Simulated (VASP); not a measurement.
Runs of VASP 6.6.1 on AlAs. The typed cell holds 16 atoms: a = 7.779 Å, b = 7.779 Å, c = 8.087 Å, α = 105.06°, β = 105.06°, γ = 117.36°. The cell comes from a database or a generator and needn't be the stable form of this composition.

```csv
cell,smearing,gap on the mesh (eV),pressure (GPa),largest force (eV/Å)
"P1, 23.52 Å³/atom",fermi-dirac 0.0388 eV,2.01,(c),(b)
"P1, 24.0 Å³/atom",fermi-dirac 0.0388 eV,1.98,-1.2,1.13
"the relaxed cell repeated 4 times, on the trajectory's mesh",gaussian 0.1 eV,2.22,2.2,0.06
"P1, 23.11 Å³/atom",fermi-dirac 0.0388 eV,(a),1.4,1.08
```

Alike in all rows: task single point; level PBE; potentials or basis VASP PAW PBE potentials, release 64 (Al, As); no spin polarisation; k mesh 2 × 2 × 2, shifted; cutoff (eV) 520.

Problem. Estimate the missing entries.

Solution. (a) 2.13; (b) 1.47; (c) 0.3.

Caveats: forces of over 1 eV/Å show positions far from the minimum, so gaps and moduli don't describe the material at rest (some runs).

A k mesh can miss the band edges, and the runs leave out spin-orbit coupling on As.

Run times: 4 timed runs behind this (PBE single point; inputs of 16 atoms) needed 64 s to 1.9 min of wall time each, on one MPI rank of Intel Xeon 6975P-C (Granite Rapids). Launch command: `mpirun -np 1 vasp_std > vasp.out`. The hosts were shared with other jobs.
